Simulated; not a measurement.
Input of a run:

input.yaml

```yaml
crystal:
  lattice:
    - [1.61742925, -2.2736268592, 0.0]
    - [1.61742925, 2.2736268592, 0.0]
    - [0.0, 0.0, 4.5984946638]
  atoms:
    - { symbol: W, position: [0.5, 0.5, 0.5] }
    - { symbol: Nb, position: [0.0, 0.0, 0.0] }
hamiltonian:
  xc: pbesol
  pseudopotentials: { kind: paw }
kpoints:
  mp_grid: { grid: [10, 10, 6] }
  band_path:
    path:
      - [[0.0, 0.0, 0.0], [0.3765179691, 0.3765179691, 0.0], [0.0, 0.5, 0.0], [0.0, 0.5, 0.5], [0.3765179691, 0.3765179691, 0.5], [0.0, 0.0, 0.5], [0.0, 0.0, 0.0], [-0.5, 0.5, 0.0], [-0.3765179691, 0.6234820309, 0.0], [-0.3765179691, 0.6234820309, 0.5], [-0.5, 0.5, 0.5], [-0.5, 0.5, 0.0]]
      - [[0.0, 0.0, 0.5], [-0.5, 0.5, 0.5]]
    npoints: 14
scf:
  occupations: { method: fermi_dirac, width: 0.05 }
  n_extra_bands: 6
output:
  forces: true
  stress: true
  eigenvalues: true
  fatbands: true
```

Potentials or basis: built-in PAW.

Command:

```console
$ dft run input.yaml --threads 2 --pin off --max-ram 5632MiB --backend cpu --events-out ev --progress --plain --runs-dir out
```

(1) What does it give for the pressure?

(2) What does it give for the band gap on the k mesh?

Results:

(1) -6.8 GPa.

(2) none (metal or under the smearing width).

Caveat: spin-orbit coupling is left out, which moves the levels of the heavy elements; the PAW data sets come from PBE, with cores solved anew for the run's functional, which leaves a small shift of forces and pressure.

The PBEsol band structure behind this (2 atoms in its input) took 4 s of wall time on 2 threads of Arm Neoverse V1, with a peak memory of 0.36 GiB. The host was shared, so the time is rough. The program was a development build.
